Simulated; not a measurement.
Relaxed bulk InSb:

```xyz
4
Lattice="2.3399 -4.0530 0.0000 2.3399 4.0530 0.0000 0.0000 0.0000 7.7006" Properties=species:S:1:pos:R:3 pbc="T T T"
In    2.3399    1.3514    3.7570
In    2.3399   -1.3514    7.6073
Sb    2.3399    1.3506    6.6388
Sb    2.3399   -1.3506    2.7885
```

Miller indices refer to the conventional cell of Cmc2_1 (No. 36), a = 4.680 Å, b = 8.106 Å, c = 7.701 Å, α = 90.00°, β = 90.00°, γ = 90.00°.

The (001) slab of 8 planes, 12.5 Å thick with 15 Å of vacuum as cut; outer planes Sb (top) and In (bottom).

Theory: DFT PBE, scalar-relativistic, plane waves, PAW. Cutoff 420 eV; k points 9×9×1 on the computed 8-atom cell (Γ-centred); Gaussian smearing, width 0.10 eV; no spin polarisation. A dipole correction removes the field between periodic images along c.

With the atoms at the bulk's places:

```
Surface energy (mean of both faces)   : 0.70 J/m²
Work function                         : 5.27 eV (top), 3.58 eV (bottom)
Dipole of the slab along +c, per cell : -0.18 e·Å
```

Q: What changes when all atoms relax within this surface cell and its symmetry?

A: The energy falls by 0.013 J/m² a face, and the largest move is 0.09 Å.

For the relaxed slab, the surface energy (mean of both faces) is 0.68 J/m², the work function is 5.34 eV (top), 3.48 eV (bottom) and the dipole of the slab along +c, per cell is -0.20 e·Å.

```tsv
plane (bottom to top)	atoms	spacing to next, bulk (Å)	relaxed (Å)	change (%)
1	In	0.968	0.869	-10.3
2	Sb	2.882	2.978	+3.3
3	In	0.968	0.923	-4.7
4	Sb	2.882	2.937	+1.9
5	In	0.968	0.933	-3.7
6	Sb	2.882	2.958	+2.7
7	In	0.968	1.008	+4.1
8	Sb
```

Spin-orbit coupling is left out, which matters for the bands of heavy elements.

The reference crystal is a form of InSb, which isn't its usual structure.

Wall time of the runs, where recorded: PBE single point (2 runs, 4 to 8 atoms), 25 s to 2.4 min each on one thread of Intel Xeon at 2.7 GHz; PBE cell relaxation (4 atoms), 2.7 min on one thread of Intel Xeon Platinum 8488C (Sapphire Rapids); PBE relaxation (8 atoms), 8.8 min on one thread of Intel Xeon at 2.7 GHz. Launch command: `dft run input.yaml --threads 1 --pin off --max-ram 2560MiB --backend cpu --events-out ev --progress --plain --runs-dir out`. The times give a sense of scale, and aren't a controlled comparison. The hosts were shared, and the program was a development build.
